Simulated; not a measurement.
SnS:

```
Sn S
1.0
     2.07400   -5.74000    0.00000
     2.07400    5.74000    0.00000
     0.00000    0.00000    4.17700
Sn S
2 2
Direct
  0.12000 0.88000 0.75000
  0.88000 0.12000 0.25000
  0.34900 0.65100 0.75000
  0.65100 0.34900 0.25000
```

Measurements of this composition are mostly on another form, of space group No. 62.

Base run:

- Program: an electronic-structure code
- Functional: BLYP
- Potentials or basis: built-in PAW
- Cutoff: 420 eV (not typed: the program's choice for these potentials)
- k mesh: 7 × 7 × 7
- Occupations: fermi-dirac, width 0.05 eV
- Spin: no spin polarisation

Its results: band gap on the k mesh 0.99 eV, indirect (least direct gap 1.13 eV); pressure 2.8 GPa; largest force 0.374 eV/Å.

Task: After a change of settings the same cell gave: band gap on the k mesh 0.88 eV, indirect (least direct gap 1.00 eV); pressure -1.4 GPa; largest force 0.378 eV/Å. Which change was it?
A. functional from BLYP to PBE; cutoff from 420 eV (not typed: the program's choice for these potentials) to 250 eV
B. functional from BLYP to SVWN5
C. functional from BLYP to r2SCAN; cutoff from 420 eV (not typed: the program's choice for these potentials) to 500 eV (not typed: the program's choice for these potentials); spin from no spin polarisation to spin-orbit coupling, no magnetisation; potential files from those of the base run to others of the same set

Result: A.

PBE binds more tightly than BLYP, so the same cell stands under less pressure.

Caveats: spin-orbit coupling is left out, which moves the levels of the heavy elements; the cell was measured hot, at 905 K; the k mesh misses the band edges, so the gap on the mesh is wider than the one along the path (some runs); the PAW data sets come from PBE, with cores solved anew for the run's functional, which leaves a small shift of forces and pressure (some runs); odd divisions of the mesh miss points on the zone boundary, where band edges often lie, so the gap on the mesh can be too wide (some runs); the pressure holds a Pulay correction of +14.1 GPa for the finite cutoff (some runs); the cutoff lies under the one recommended for these potentials (some runs).

Wall time of the runs with 4 atoms in the input: PBE single point, 2.1 s; BLYP band structure, 10 s; SVWN5 band structure, 14 s; r2SCAN band structure with spin-orbit coupling, 2.6 min. They ran on 2 threads of Arm Neoverse V2. Launch command: `dft run input.yaml --threads 2 --pin off --max-ram 5120MiB --backend cpu --events-out ev --progress --plain --runs-dir out`. The times give a sense of scale, and aren't a controlled comparison. The hosts were shared, and the program was a development build.
